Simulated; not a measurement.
Cr2C: convergence with k mesh

The system is Cr2C.

```
Cr C
1.0
     2.81554    0.00000    0.00000
    -1.40777    2.43833    0.00000
     0.00000    0.00000    4.23092
Cr C
2 1
Direct
  0.33863 0.66152 0.76294
  0.66383 0.33011 0.24812
  0.00488 0.99971 0.49305
```

The cell comes from a database or a generator and needn't be the stable form of this composition.

The cell isn't the ideal one: atoms moved at random, drawn with an rms of 0.05 Å.

* Program: an electronic-structure code
* Task: convergence study
* Functional: r2SCAN
* Potentials or basis: built-in PAW
* Cutoff: 500 eV (not typed: the program's choice for these potentials)
* k mesh: 3 × 3 × 2
* Occupations: fermi-dirac, width 0.05 eV
* Spin: collinear spin, ferromagnetic start
* Starting moments: [3.0, 3.0, 0.0] μB

These are the settings of the first run; the series varies k mesh, with any setting tied to it.

Hardware: 2 threads of Arm Neoverse V1, on a shared host.

Task: The values tried are 3 × 3 × 2, 4 × 4 × 3, 5 × 5 × 3, 6 × 6 × 4, 8 × 8 × 5, 10 × 10 × 6, 12 × 12 × 7, 15 × 15 × 9, loosest first. From which on does the energy stay within 1 meV/atom of the tightest run that finished?

Result: From 10 × 10 × 6 on.

```csv
k mesh,"energy less the tightest run, at zero smearing (meV/atom)",pressure (GPa),largest force (eV/Å),absolute moment (μB),SCF cycles,CPU time (s),peak memory (GiB)
3 × 3 × 2,-28.96,14.51,1.549,3.72,29,34,0.37
4 × 4 × 3,15.32,5.97,0.812,2.46,25,43,0.4
5 × 5 × 3,3.66,11.40,0.542,3.23,42,140,0.5
6 × 6 × 4,0.96,5.59,0.806,2.47,22,74,0.5
8 × 8 × 5,-1.25,6.09,0.824,2.57,23,150,0.61
10 × 10 × 6,-0.27,6.64,0.880,2.64,22,240,0.81
12 × 12 × 7,0.00,6.93,0.827,2.68,22,410,1.1
15 × 15 × 9,timed out after 930 s,-,-,-,-,-,-
```

Not settled before the last step: the pressure (to 0.1 GPa), the largest force (to 0.005 eV/Å), the absolute moment (to 0.02 μB). Meshes of other sizes hit other points, so gaps and Fermi surfaces needn't settle smoothly. The tightest run that finished is the yardstick and may itself not be fully converged.

Caveat, for the tightest run too: the magnetic or orbital state may not be the lowest; the PAW data sets come from PBE, with cores solved anew for the run's functional, which leaves a small shift of forces and pressure; the starting moments weren't kept.
